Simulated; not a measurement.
A CoGe cell: a crystal with Co and Ge atoms exchanged, relaxed.

```yaml
crystal:
  lattice:
    - [5.98601, 1.68474, -0.33453]
    - [-0.94655, -3.86489, 5.04554]
    - [1.16208, -3.54740, -4.76454]
  atoms:
    - { symbol: Ge, position: [0.99336, 0.96356, 0.12347] }
    - { symbol: Ge, position: [0.98686, 0.38310, 0.40269] }
    - { symbol: Ge, position: [0.02253, 0.10506, 0.68658] }
    - { symbol: Co, position: [0.94143, 0.73126, 0.37933] }
    - { symbol: Co, position: [0.60475, 0.66554, 0.05579] }
    - { symbol: Ge, position: [0.60426, 0.34523, 0.73035] }
    - { symbol: Co, position: [0.30148, 0.24918, 0.01421] }
    - { symbol: Co, position: [0.33658, 0.10616, 0.39434] }
    - { symbol: Ge, position: [0.54180, 0.50341, 0.36586] }
    - { symbol: Co, position: [0.67149, 0.83031, 0.72071] }
    - { symbol: Co, position: [0.28590, 0.47799, 0.68824] }
    - { symbol: Ge, position: [0.54672, 0.02728, 0.06624] }
    - { symbol: Ge, position: [0.18644, 0.60408, 0.07698] }
    - { symbol: Ge, position: [0.31660, 0.84945, 0.61654] }
    - { symbol: Co, position: [0.96149, 0.65494, 0.78585] }
    - { symbol: Co, position: [0.70430, 0.02665, 0.42170] }
```

Level of theory: DFT PBE, scalar-relativistic, plane waves, PAW.

Plane waves to 420 eV, a k mesh through Γ of 3×4×4 on the computed 16-atom cell and Gaussian smearing (0.10 eV); collinear spin from starting moments 0 0 0 3 3 0 3 3 0 3 3 0 0 0 3 3 μB.

Question: Describe its local order.

Answer: Counting as bonded all pairs within 1.2 times the summed covalent radii:

```
atom → neighbour mean count mean length (Å) spread (Å)
         Co → Co        4.50             2.65        0.10
         Co → Ge        5.50             2.45        0.07
         Ge → Co        5.50             2.45        0.07
         Ge → Ge        1.25             2.79        0.05
```

Angles between all pairs of such bonds at an atom (mean ± spread): 98 ± 34° at Co, 99 ± 33° at Ge.

Question: Does it have a gap?

Answer: It has no gap on the mesh. One magnetic start was tried.

The final mesh leaves forces up to 0.38 eV/Å and stresses up to 1.4 GPa: the relaxation ran on a coarser mesh, so the cell's shape, its bonds and its energy belong partly to that mesh.

The relaxation stopped before its thresholds.

The k mesh is coarse.

Cost: 2 runs of about 77 core-minutes in all (earlier runs that led there not counted), on Arm Neoverse V1 (shared hosts).